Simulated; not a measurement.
# BiTe3: equation of state with LDA

BiTe3:

```
Bi Te
1.0
     2.15840    1.24615    8.29153
    -2.15840    1.24615    8.29153
     0.00000   -2.49230    8.29153
Bi Te
1 3
Direct
  0.60743 0.60743 0.60743
  0.19482 0.19482 0.19482
  0.02272 0.02272 0.02272
  0.77652 0.77652 0.77652
```

The cell comes from a database or a generator and needn't be the stable form of this composition.

* Program: an electronic-structure code
* Task: equation of state
* Functional: LDA
* Potentials or basis: built-in PAW
* Cutoff: 420 eV
* Density cutoff: 1680 eV
* k mesh: 7 × 7 × 7
* Occupations: fermi-dirac, width 0.05 eV
* Spin: no spin polarisation

```yaml
Equilibrium_volume: "31.11 Å³/atom (rough: see the caveat)"
Bulk_modulus_at_fixed_shape_and_positions: 58 GPa (rough)
```

Energy against volume, from the lowest point:
| volume (Å³/atom) | energy (meV/atom) |
| --- | --- |
| 31.445 | 0.00 |
| 32.114 | 4.84 |
| 32.783 | 14.00 |
| 33.453 | 26.98 |
| 34.122 | 43.35 |
| 34.791 | 62.71 |
| 35.460 | 84.70 |

All runs of the series together: 89 s on 2 threads of Arm Neoverse V2, with other jobs on the host.

Caveat: the minimum lies near or beyond the end of the volumes run; the cell was scaled at fixed shape and fractional positions, which overstates the stiffness of a crystal with free parameters, most of all of layers and chains.
